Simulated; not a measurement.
Input and command of a calculation (plane waves; scalar-relativistic PAW potentials unless the input names others):

```yaml
crystal:
  lattice:
    - [4.0583734772, 0.0, 0.0]
    - [0.0, 5.7394068126, 0.0]
    - [0.0, 0.0, 25.0875602158]
  atoms:
    - { symbol: Sn, position: [0.5, 0.0, 0.3388133372] }
    - { symbol: S, position: [0.5, 0.5, 0.3388133372] }
    - { symbol: Sn, position: [0.0, 0.5, 0.4196975174] }
    - { symbol: S, position: [0.0, 0.0, 0.4196975174] }
    - { symbol: Sn, position: [0.5, 0.0, 0.5119967379] }
    - { symbol: S, position: [0.5, 0.5, 0.5190436531] }
    - { symbol: Sn, position: [0.0, 0.5, 0.5876712194] }
    - { symbol: S, position: [0.0, 0.0, 0.580296168] }
    - { symbol: Cl, position: [0.5, 0.5, 0.6855394482], spin: 1.0 }
basis:
  ecutwfc: 420
kpoints:
  mp_grid: { grid: [0, 5, 1] }
hamiltonian:
  xc: pbesol
scf:
  occupations: { method: gaussian, width: 0.05 }
  max_iter: 100
output:
  forces: true
  eigenvalues: true
  stress: true
magnetization:
  spin_polarized: true
efield:
  axis: 3
  dipole_correction: true
  ramp_width: 0.04
```

```bash
dft run input.yaml --threads 4 --pin off --max-ram 10240MiB --backend cpu --events-out ev --progress --plain --runs-dir out
```

**Question.** What is wrong with this input?

**Answer.** The program refuses it, because of a mesh with a zero (kpoints.mp_grid.grid: [7, 5, 1] → [0, 5, 1]). With the sound run's settings it is accepted.

Abridged log:
```
Error: invalid value for `kpoints.mp_grid.grid`: each dimension must be in 1..=255
```

Cost: 1 run of about 0.0058 core-minutes, on Intel Xeon Platinum 8259CL (Skylake/Cascade Lake) (shared hosts).